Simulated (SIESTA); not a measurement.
Runs of SIESTA 5.4.2 on Cu. Symmetry: Fm-3m, No. 225, cubic system. Conventional cell: a = 3.615 Å, b = 3.615 Å, c = 3.615 Å, α = 90.00°, β = 90.00°, γ = 90.00°. Cu (site symmetry m-3m) has 12 Cu at 2.56 Å as nearest neighbours. 

```csv
task,level,potentials or basis,cell,optimiser,force tolerance,energy shift,gap on the mesh (eV),pressure (GPa)
band structure,vdW-DF2,"PseudoDojo 0.4 standard (PBE files), DZP (energy shift 0.002 Ry)",as given,-,-,0.002 Ry,none,13.3
relaxation of cell and atoms,PBE,"PseudoDojo 0.4 standard (PBE files), TZDP (energy shift 0.002 Ry)",relaxed,CG,0.02 eV/Å,0.002 Ry,none,0.0
band structure,PBEsol,"PseudoDojo 0.4 standard (PBEsol files), DZP (energy shift 0.002 Ry)",as given,-,-,0.002 Ry,none,-7.8
band structure,vdW-DF-cx,"PseudoDojo 0.4 standard (PBE files), DZP (energy shift 0.002 Ry)",as given,-,-,0.002 Ry,none,(a)
```

Alike in all rows: no spin polarisation; k mesh 13 × 13 × 13; smearing fermi-dirac 0.05 eV; grid cutoff 800 Ry.

Fill in the values left out.

(a) -5.4.

Caveats: semicore shells carry a single zeta, which can move pressures by several GPa and volumes by a few percent; the basis of atomic orbitals isn't converged, which shifts pressures, moduli and gaps; the potentials were made for another functional, which shifts forces and pressure (some runs); the run breaks the cell's symmetry a little (some runs).

A k mesh can miss the band edges.

A gap of «none» marks a metal or a gap under the smearing width.

Not every run made on this cell is shown here.

Wall-clock times: PBEsol band structure, 26 s; vdW-DF2 band structure, 29 s; vdW-DF-cx band structure, 30 s; PBE cell relaxation, 2.1 min. They ran on one thread of various AMD EPYC and Arm Neoverse processors. Launch command of the longest: `siesta Cu.fdf > Cu.out 2>&1`. This isn't a like-for-like benchmark. The hosts were shared with other jobs.
